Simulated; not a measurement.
# Mg₃P₂O₈: gradients before and after relaxing the atoms

Start: a measured structure from the Crystallography Open Database (COD), atoms as given.

Space group P2_1/c (No. 14); a = 5.0710, b = 8.2820, c = 8.8316 Å, β = 120.93°.

```
site  Wyckoff  site symmetry       x       y       z
 Mg1       4e              1  0.4825  0.1432  0.3905
 Mg5       2b             -1  0.5000  0.0000  0.0000
   P       4e              1  0.8359  0.1946  0.8004
 O11       4e              1  0.7599  0.1446  0.9411
 O15       4e              1  0.1774  0.1995  0.8738
 O19       4e              1  0.6878  0.3629  0.7408
 O23       4e              1  0.6914  0.0759  0.6455
```

One atom of each set is listed.

All values are calculated (DFT, PBE, plane waves and PAW, scalar-relativistic, 420 eV cutoff, Γ-centred 5×3×3 k-points, Fermi–Dirac smearing 0.02 eV), not measured.

The largest force at the start is 1.8 eV/Å. Relaxing the ions at fixed cell moves them by 0.047 Å at most (atom 16, O) and 0.028 Å rms. End positions:

Mg1 (0.4893, 0.1428, 0.3922)
Mg5 (0.5000, 0.0000, 0.0000)
P (0.8387, 0.1948, 0.8019)
O11 (0.7662, 0.1449, 0.9455)
O15 (0.1878, 0.1979, 0.8764)
O19 (0.6847, 0.3644, 0.7405)
O23 (0.6919, 0.0745, 0.6451)

| site | moved (Å) | first shell before | first shell after | V_zz before (10²¹ V/m²) | η before |
| --- | --- | --- | --- | --- | --- |
| Mg1 | 0.030 | 5 O at 1.97–2.15 Å | 5 O at 1.97–2.15 Å | 1.48 | 0.28 |
| Mg5 | 0.000 | 6 O at 2.04–2.18 Å | 6 O at 2.04–2.15 Å | -1.37 | 0.46 |
| P | 0.014 | 4 O at 1.51–1.54 Å | 4 O at 1.54–1.56 Å | -1.42 | 0.34 |
| O11 | 0.035 | 1 P at 1.54 Å, 2 Mg at 2.04–2.15 Å | 1 P at 1.55 Å, 2 Mg at 2.04–2.15 Å | 8.38 | 0.20 |
| O15 | 0.047 | 1 P at 1.51 Å, 2 Mg at 1.97–2.18 Å | 1 P at 1.54 Å, 2 Mg at 1.97–2.15 Å | 8.16 | 0.48 |
| O19 | 0.019 | 1 P at 1.54 Å, 2 Mg at 2.06–2.15 Å | 1 P at 1.56 Å, 2 Mg at 2.04–2.15 Å | 8.23 | 0.31 |
| O23 | 0.013 | 1 P at 1.53 Å, 2 Mg at 1.97–2.01 Å | 1 P at 1.55 Å, 2 Mg at 1.97–2.00 Å | 8.36 | 0.47 |

**Question.** How do the gradients change?

**Answer.** 

```tsv
site	V_zz after	η after	change of V_zz
Mg1	1.49	0.10	+0.01
Mg5	-1.14	0.21	+0.23
P	-1.08	0.42	+0.34
O11	8.78	0.18	+0.40
O15	9.06	0.45	+0.90
O19	8.95	0.27	+0.72
O23	8.94	0.43	+0.58
```

The largest change of V_zz is on O15, from 8.16 to 9.06. In per cent, |V_zz| changes by -17 to +1 on Mg, -24 on P, +5 to +11 on O (all sites that start above 0.5). Where |V_zz| stays above 0.1, η moves most on Mg5, from 0.46 to 0.21.

Timing: of two timed runs behind this (inputs of 26 atoms), the shorter took 55 s of wall time and the longer 2.6 min, on one thread of Arm Neoverse V2. Launch command: `dft run input.yaml --threads 1 --pin off --max-ram 3072MiB --backend cpu --events-out ev --progress --plain --runs-dir out`. The hosts were shared, so the times are rough. The program was a development build.
